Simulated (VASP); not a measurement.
A run of VASP 6.6.1 is set up as follows.

File INCAR:

```
PREC = Accurate
ENCUT = 520
EDIFF = 1E-7
ISMEAR = 0
SIGMA = 0.014
LREAL = F
LASPH = T
NELM = 60
ALGO = Fast
ISIF = 2
LWAVE = F
LCHARG = F
GGA = PE
```

The input KPOINTS:

```
Automatic mesh
0
Gamma
  8 8 8
```

POSCAR

```
HgS
1.0
    0.0000000000      2.9258500000      2.9258500000
    2.9258500000      0.0000000000      2.9258500000
    2.9258500000      2.9258500000      0.0000000000
Hg S
1 1
Direct
    0.0000000000      0.0000000000      0.0000000000
    0.7500000000      0.7500000000      0.7500000000
```

Potentials or basis: VASP PAW PBE potentials, release 64 (Hg, S).

Run with:

```console
$ cat potpaw_PBE.64/Hg/POTCAR potpaw_PBE.64/S/POTCAR > POTCAR
$ mpirun -np 1 vasp_std > vasp.out
```

(1) What does it give for the band gap on the k mesh?

(2) Estimate the pressure.

Answers

(1) none (metal or under the smearing width).

(2) 4.6 GPa.

The PBE single point behind this (2 atoms in its input) took 19 s on one MPI rank of Intel Xeon Platinum 8375C (Ice Lake). The host was shared with other jobs.
